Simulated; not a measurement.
**Zr3O: a faulty run and its cure**

Intended: Zr3O, PBE, plane waves and PAW. The input:

```yaml
crystal:
  lattice:
    - [10.6149755377, 1.0e-10, 0.0]
    - [-5.3074877689, 9.1928384761, 0.0]
    - [0.0, 0.0, 9.7982338613]
  atoms:
    - { symbol: Zr, position: [0.3333, 0.0, 0.0] }
    - { symbol: Zr, position: [0.3333, 0.3333, 0.5] }
    - { symbol: Zr, position: [0.0, 0.3333, 0.0] }
    - { symbol: Zr, position: [0.6667, 0.0, 0.5] }
    - { symbol: Zr, position: [0.6667, 0.6667, 0.0] }
    - { symbol: Zr, position: [0.0, 0.6667, 0.5] }
    - { symbol: O, position: [0.3333333333, 0.6666666667, 0.25] }
    - { symbol: O, position: [0.6666666667, 0.3333333333, 0.75] }
basis:
  ecutwfc: 420
kpoints:
  mp_grid: { grid: [3, 3, 2] }
hamiltonian:
  xc: pbe
scf:
  occupations: { method: gaussian, width: 0.1 }
  max_iter: 68
output:
  forces: true
  stress: true
  eigenvalues: true
```

Command:

```bash
dft run input.yaml --threads 2 --pin off --max-ram 5120MiB --backend cpu --events-out ev --progress --plain --runs-dir out
```

Output, shortened (HF is the Harris–Foulkes energy, dr2 the density residual in eV):

```text
band count auto-derived: 67, from the close of a first SCF at 51 (N_el = 84.0; filled up to band 42; 51 by the electrons, moments and atoms)
Pseudopotential: Zr, paw, valence charge 12, recommended cutoff 420 eV (normal)
Pseudopotential: O, paw, valence charge 6, recommended cutoff 420 eV (normal)
Crystal: 8 atoms, lattice volume = 956.129 Å³
Basis set: ecut = 420 eV, 18675 PW (Γ), exchange–correlation on 144×144×144 points (8 copies of the dense FFT grid, shifted against one another)
Bands: 51, of which v1, the nominal top of the filled ones, is band 42 counted from 1 (41 counted from 0)
Symmetry: 12 space group operations
Space group: P6322 (ITA 182), of the structure as read, at distance tolerance 9.9e-5 Å
k-points: 6 of 18
Initial density: superposition of atomic densities, corrected by the library's trained network
SCF iter   1: HF=-26188.892384 eV  Δρ=1.37e-2  dr2=3.70e0
SCF iter   2: HF=-26189.355030 eV  Δρ=2.71e-2  dr2=5.90e0
SCF iter   3: HF=-26188.573106 eV  Δρ=1.16e-2  dr2=1.02e0
SCF iter   4: HF=-26188.741217 eV  Δρ=1.34e-2  dr2=2.20e0
   ...
iteration 37: the SCF's residuals had fallen too slowly under its mixing. It goes on by minimising its free energy, and can end on another state than longer mixing would; under `scf.algorithm: density_mixing` no SCF does so, but by `scf.convergence.dm_fallback`
SCF iter  50: HF=-26188.588491 eV  Δρ=2.41e-6  dr2=4.03e-8
SCF iter  51: F=-26188.588491 eV  HF=-26188.588491 eV  Δρ=1.17e-6  dr2=7.05e-9
SCF iter  52: F=-26188.588491 eV  HF=-26188.588491 eV  Δρ=1.15e-6  dr2=6.87e-9
SCF 1, on 51 bands, converged in 52 iterations: F = -26188.588491 eV; the run's SCF on all bands comes behind
The result of the SCF on 51 bands, without a stress, told ahead of the SCF on all bands, whose result is the run's:
SCF converged after 52 iterations
Stability not told: the SCF's own minimisation came to no verdict on its close, and a probe of this close did not settle it; the lowest value that the minimisation read is 3.6e-1 (residual 9.2e-4): no lower mode is shown, and none is ruled out
Free energy (F): -26188.588491 eV
E sigma→0 (E₀):  -26188.308160 eV
Entropy (-TS):   -0.560661 eV (-70.083 meV/atom)
Fermi energy:    -0.886388 eV
--- Forces (eV/Å), atoms counted from 1 ---
  atom   1  Zr     0.26237710     0.00000000    -0.00000000
  atom   2  Zr     0.13118855     0.22722523     0.00000000
  atom   3  Zr    -0.13118855     0.22722523     0.00000000
  atom   4  Zr    -0.26237710    -0.00000000    -0.00000000
  atom   5  Zr    -0.13118855    -0.22722523     0.00000000
  atom   6  Zr     0.13118855    -0.22722523     0.00000000
  atom   7  O     -0.00000000     0.00000000     0.00000000
  atom   8  O      0.00000000    -0.00000000     0.00000000
```

Task: The run converged, but its numbers aren't those of the intended crystal and state. Why?

Result: The fault is lattice vectors in bohr read as angstrom. Every length is 1.89 times too long, so the atoms are nearly free. The cure is the vectors in angstrom.

Mended input, as a difference (which also takes the mesh and iteration limit of the reference run):

```diff
 crystal:
   lattice:
-    - [10.6149755377, 1.0e-10, 0.0]
-    - [-5.3074877689, 9.1928384761, 0.0]
-    - [0.0, 0.0, 9.7982338613]
+    - [5.6172009101, 0.0, 0.0]
+    - [-2.8086004551, 4.8646386863, 0.0]
+    - [0.0, 0.0, 5.185]
 kpoints:
-  mp_grid: { grid: [3, 3, 2] }
+  mp_grid: { grid: [6, 6, 8] }
 scf:
-  max_iter: 68
```

The mended run converges, with a pressure of 1.87 GPa, a largest force of 0.465 eV/Å, no gap. The faulty run's energy lay 6.96 eV per atom higher.

The mended run took 25 s on 2 threads of Intel(R) Xeon(R) Processor @ 2.50GHz (Skylake/Cascade Lake), on a shared host, peak memory 0.52 GiB.